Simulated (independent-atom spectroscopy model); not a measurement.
**Ca₃Al₂N₄: electron backscattering and penetration**

Material: Ca₃Al₂N₄, density 3.193 g/cm³ (from a DFT-relaxed cell). Simulated by single-scattering Monte Carlo in a thick homogeneous target (6000 tracks per energy, so values carry statistical noise): Dirac partial-wave elastic cross sections of free atoms and continuous slowing down by the Joy-Luo formula, without straggling or secondary electrons. Tracks are followed down to 3 % of the beam energy or 100 eV, whichever is larger.

Beam tilt 0° from the normal.

```
beam (keV)  backscatter coefficient  mean exit energy / beam energy  depth holding 99 % of tracks (nm)  median deposition depth (nm)  radius holding 90 % of exits (nm)
         3                     0.18                            0.63                                110                            40                                 63
         7                     0.18                            0.62                                450                           160                                270
        30                     0.17                            0.62                               5400                          2000                               3300
```

Run: 1.6 s of CPU time on 1 thread of Intel(R) Xeon(R) Processor @ 2.60GHz (shared host), peak memory 0.87 GiB.
